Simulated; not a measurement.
BaAs2Pd2:

```
Ba Pd As
1.0
     4.37614    0.00000    0.00000
     0.00000    4.37614    0.00000
     0.00000    0.00000    5.78548
Ba Pd As
1 2 2
Direct
  0.00000 0.00000 0.00000
  0.00000 0.50000 0.50000
  0.50000 0.00000 0.50000
  0.50000 0.50000 0.27529
  0.50000 0.50000 0.72471
```

The cell is a database's computed one.

```yaml
Program: an electronic-structure code
Task: relaxation of cell and atoms
Functional: RPBE
Potentials_or_basis: built-in PAW
Cutoff: "420 eV (not typed: the program's choice for these potentials)"
k_mesh: 6 × 6 × 5
Occupations: fermi-dirac, width 0.05 eV
Spin: no spin polarisation
```

At the start: volume 22.16 Å³/atom.

How do energy, volume and symmetry change on relaxing?

It ends after 5 steps and the volume is 23.35 Å³/atom (+5.4 %); space group P4/mmm (No. 123, to 0.05 Å).

Step by step:
```csv
step,energy change (eV),largest force (eV/Å),volume (Å³)
1,0.0000,0.7300,110.80
2,-0.0940,0.0227,118.45
3,-0.0978,0.0200,117.08
4,-0.0980,0.0043,116.76
5,-0.0991,0.0039,116.76
```

Final structure:
```yaml
crystal:
  lattice:
    - [4.46114, 0.00000, 0.00000]
    - [0.00000, 4.46114, 0.00000]
    - [0.00000, 0.00000, 5.86683]
  atoms:
    - { symbol: Ba, position: [0.00000, 0.00000, 0.00000] }
    - { symbol: Pd, position: [0.00000, 0.50000, 0.50000] }
    - { symbol: Pd, position: [0.50000, 0.00000, 0.50000] }
    - { symbol: As, position: [0.50000, 0.50000, 0.27205] }
    - { symbol: As, position: [0.50000, 0.50000, 0.72795] }
```

Caveat: the plane-wave basis is chosen anew once the cell has moved, so the energies of steps on either side of that aren't comparable; the PAW data sets come from PBE, with cores solved anew for the run's functional, which leaves a small shift of forces and pressure.

Timing: the RPBE cell relaxation behind this (5 atoms in its input) needed 62 s of wall time on 2 threads of AMD EPYC 7571, with a peak memory of 0.56 GiB. Launch command: `dft run input.yaml --threads 2 --pin off --max-ram 5632MiB --backend cpu --events-out ev --progress --plain --runs-dir out`. The host was shared with other jobs. The program was a development build.
